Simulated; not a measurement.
# Hf: the effect of functional

Hf:

```xyz
1
Lattice="-1.8288 1.8288 1.8288 1.8288 -1.8288 1.8288 1.8288 1.8288 -1.8288" Properties=species:S:1:pos:R:3 pbc="T T T"
Hf    0.0000    0.0000    0.0000
```

This isn't the form of Hf at room conditions, which is hcp.

The cell isn't the ideal one: volume scaled by 1.04.

Alike in all runs:

* Program: an electronic-structure code
* Task: single point
* Potentials or basis: all-electron LAPW, scalar-relativistic
* Cutoff: 206 eV (chosen from the basis error)
* Basis error allowed: 0.001 eV/atom
* k mesh: 10 × 10 × 10
* Occupations: fermi-dirac, width 0.05 eV
* Spin: no spin polarisation

```tsv
functional	pressure (GPa)
LDA	-15.1
PBEsol	-11.7
r2SCAN	?
```

Question: What does the run with functional r2SCAN give?

Answer: Pressure -8.6 GPa.

Time and hardware: 3 timed runs behind this took 1.8 to 2.5 s of wall time each, on one thread of AMD EPYC 9R45 (Zen 5). The hosts were shared with other jobs. The program was a development build.
